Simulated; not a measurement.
# TlSbTe2: band gap under strain

Aim: follow the gap of the known phase of TlSbTe2 with 4 atoms a cell through these states: no strain; -2.2 % biaxial strain in x and y, free along z; +3.8 % equal strain in all directions. The table at the end shows which levels were run.

The runs shown are made with an electronic-structure code. PAW datasets, plane waves. (Simulation; spin polarisation is off.)

## (1) The structure to begin with

Names of k-points are those of the unstrained zone, where strain can split equivalent points. First state: no strain.

Space group R-3m (No. 166), trigonal; a = 4.469 Å, c = 23.711 Å in the conventional setting, 34.18 Å³ an atom. Tl has 6 Te at 3.41 Å; Sb has 6 Te at 3.10 Å; Te has 3 Sb at 3.10 Å and 3 Tl at 3.41 Å.

Structure file:

```xyz
4
Lattice="2.2345 1.2901 7.9035 -2.2345 1.2901 7.9035 0.0000 -2.5802 7.9035" Properties=species:S:1:pos:R:3 pbc="T T T"
Tl    0.0000    0.0000    0.0000
Sb    0.0000    0.0000   11.8553
Te    0.0000    0.0000    5.6716
Te    0.0000    0.0000   18.0390
```

## (2) No strain: PBE

File input.yaml:

```yaml
crystal:
  lattice:
    - [2.2345201715, 1.2901008226, 7.9035490552]
    - [-2.2345201715, 1.2901008226, 7.9035490552]
    - [0.0, -2.5802016451, 7.9035490552]
  atoms:
    - { symbol: Tl, position: [0.0, 0.0, 0.0] }
    - { symbol: Sb, position: [0.5, 0.5, 0.5] }
    - { symbol: Te, position: [0.2392017026, 0.2392017026, 0.2392017026] }
    - { symbol: Te, position: [0.7607982974, 0.7607982974, 0.7607982974] }
kpoints:
  mp_grid: { grid: [6, 6, 6] }
  band_path:
    path:
      - [0.0, 0.0, 0.0]
      - [0.5, 0.5, 0.5]
      - [0.8155705205, 0.1844294795, 0.5]
      - [0.5, -0.1844294795, 0.1844294795]
      - [0.5, 0.0, 0.0]
      - [0.3422147397, -0.3422147397, 0.0]
      - [0.6577852603, 0.0, 0.3422147397]
      - [0.5, 0.0, 0.5]
    npoints: 1
hamiltonian:
  xc: pbe
scf:
  occupations: { method: fermi_dirac, width: 0.02 }
  n_extra_bands: 5
output:
  forces: true
  stress: true
  eigenvalues: true
```

Command:

```
$ dft run input.yaml --threads 4 --pin off --max-ram 4608MiB --backend cpu --events-out ev --progress --plain --runs-dir out
```

After this run come: No strain: r2SCAN; No strain: HSE06; -2.2 % biaxial strain in x and y, free along z: PBE; -2.2 % biaxial strain in x and y, free along z: r2SCAN; -2.2 % biaxial strain in x and y, free along z: HSE06; +3.8 % equal strain in all directions: PBE; +3.8 % equal strain in all directions: r2SCAN; +3.8 % equal strain in all directions: HSE06.

**Question.** What will these runs give?

**Answer**, as computed:

Least gap in eV (negative: overlap), with the change from the unstrained cell in brackets:

| state | volume change (%) | PBE | r2SCAN | HSE06 |
| --- | --- | --- | --- | --- |
| no strain | +0.0 | 0.15 | 0.31 | 0.41 |
| -2.2 % biaxial strain in x and y, free along z | -2.1 | 0.05 (-0.10) | 0.17 (-0.14) | 0.29 (-0.12) |
| +3.8 % equal strain in all directions | +11.9 | 0.36 (+0.21) | 0.52 (+0.21) | 0.67 (+0.26) |

In words: With HSE06, of the states in the table +3.8 % equal strain in all directions shifts the gap most, by +0.261 eV. PBE and HSE06 differ by 0.26 eV on the unstrained gap, and by at most 0.05 eV on its change: PBE follows the response to strain far better than the gap itself. In PBE the gap turns indirect under -2.2 % biaxial strain in x and y, free along z. Spin-orbit coupling is left out of the table, though the cell holds Tl (Z = 81); in an element this heavy it can shift bands and gaps by tenths of an eV.

Wall times with 4 atoms in the input: PBE single point (3 runs), 3 to 3.6 s each; r2SCAN single point (3 runs), 6.6 to 7.1 s each; HSE06 single point (3 runs), 1.8 to 2 min each. They ran on 4 threads of Arm Neoverse V1. This isn't a like-for-like benchmark. The hosts were shared with other jobs. The program was a development build.
